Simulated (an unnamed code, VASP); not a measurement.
# One calculation of W2C, two programs

```
CELL_PARAMETERS angstrom
3.06184 0.00000 0.00000
-1.53092 2.65163 0.00000
0.00000 0.00000 4.67712
ATOMIC_POSITIONS crystal
W 0.33333 0.66667 0.25349
W 0.66667 0.33333 0.74651
C 0.00000 0.00000 0.00000
```

Alike in both runs: functional PBE; k mesh 15 × 15 × 10; occupations gaussian, width 0.1 eV; no spin polarisation.

The unnamed code relaxed the structure, and its values are those at the end. VASP's run is a single point on that final structure, the one shown.

|  | VASP | unnamed code |
| --- | --- | --- |
| version | VASP 6.6.1 | unnamed code |
| potentials or method | VASP PAW PBE potentials, release 64 (W_sv, C) | scalar-relativistic, plane waves, PAW |
| plane-wave cutoff (eV) | 520 | 420 |
| valence electrons in the cell | 32 | 32 |

VASP gave:

```
gap on the k mesh at the Fermi level (eV) : none
pressure (GPa)                            : 0.8
rms of the force components (eV/Å)        : 0.026
```

Task: Estimate the unnamed code's values.

Result: gap on the k mesh at the Fermi level (eV): none; pressure (GPa): 0.0; rms of the force components (eV/Å): 0.000.

A gap of «none» marks a metal or a gap that the smearing closes.

Spin-orbit coupling is left out, which matters for the levels of W.
